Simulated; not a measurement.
Computed with DFT PBE, scalar-relativistic, plane waves, PAW. Settings: cutoff 420 eV, Γ-centred meshes spaced at most about 0.3 Å⁻¹, and about 0.25 Å⁻¹ or finer for metals (2π included), Gaussian smearing. No spin polarisation.

Each guess is relaxed in cell and atoms at zero pressure, on a coarse mesh first where it starts far from rest and then on a converged one. The steps can't lower the symmetry of the start, but it can rise. Energies are static (0 K, no zero-point motion).

This guess for LiSi isn't its lowest structure:

```cif
data_structure
_symmetry_space_group_name_H-M 'Pnma'
_symmetry_Int_Tables_number 62
_cell_length_a 7.5088
_cell_length_b 3.4745
_cell_length_c 4.3622
_cell_angle_alpha 90.000
_cell_angle_beta 90.000
_cell_angle_gamma 90.000
_cell_volume 113.81
loop_
_atom_site_label
_atom_site_type_symbol
_atom_site_symmetry_multiplicity
_atom_site_Wyckoff_symbol
_atom_site_fract_x
_atom_site_fract_y
_atom_site_fract_z
_atom_site_occupancy
Li1 Li 4 c 0.05650 0.75000 0.84995 1
Si1 Si 4 c 0.15428 0.25000 0.53118 1
```

Problem. Where does the relaxation end?

Solution. Pnma at 14.2 Å³/atom → Cmcm (CrB type) at 17.3 Å³/atom. Conventional cell: a = 4.004 Å, b = 9.313 Å, c = 3.702 Å. Li is surrounded by 7 Si at 2.66–2.83 Å; Si has 2 Si at 2.33 Å and 7 Li at 2.66–2.83 Å.

```
CELL_PARAMETERS angstrom
2.00217 -4.65647 0.00000
2.00217 4.65647 0.00000
0.00000 0.00000 3.70247
ATOMIC_POSITIONS crystal
Li 0.86111 0.13889 0.75000
Li 0.13889 0.86111 0.25000
Si 0.57593 0.42407 0.75000
Si 0.42407 0.57593 0.25000
```

Problem. How far does this end lie above the lowest form of LiSi relaxed in the same way, and what is that form?

Solution. It lies 79 meV/atom above the lowest of the 8 forms computed, a structure that the Crystallography Open Database (COD) lists. Space group I4_1/a (No. 88), tetragonal, a = 9.342 Å, c = 5.741 Å. Li is surrounded by 4 Si at 2.63–2.73 Å, 1 Li at 2.70 Å, 1 Si at 2.89 Å, 5 Li at 2.93–3.06 Å and 3 Si at 3.09–3.26 Å; Si is surrounded by 3 Si at 2.42–2.50 Å, 4 Li at 2.63–2.73 Å, 1 Li at 2.89 Å and 3 Li at 3.09–3.26 Å. That form has 15.7 Å³/atom and no gap on its mesh, nor has the guess's end. Counting Si atoms around Li (those within 1.25 times the shortest such distance or 1.15 times the sum of covalent radii), the guess's end has Li 7 and the lowest form has Li 8. The guess's end holds Si–Si chains (shortest 2.33 Å); the lowest form holds Si–Si bonds in all directions (shortest 2.42 Å).

Some candidate types were left out of the draw beforehand, so a known form may be missing.
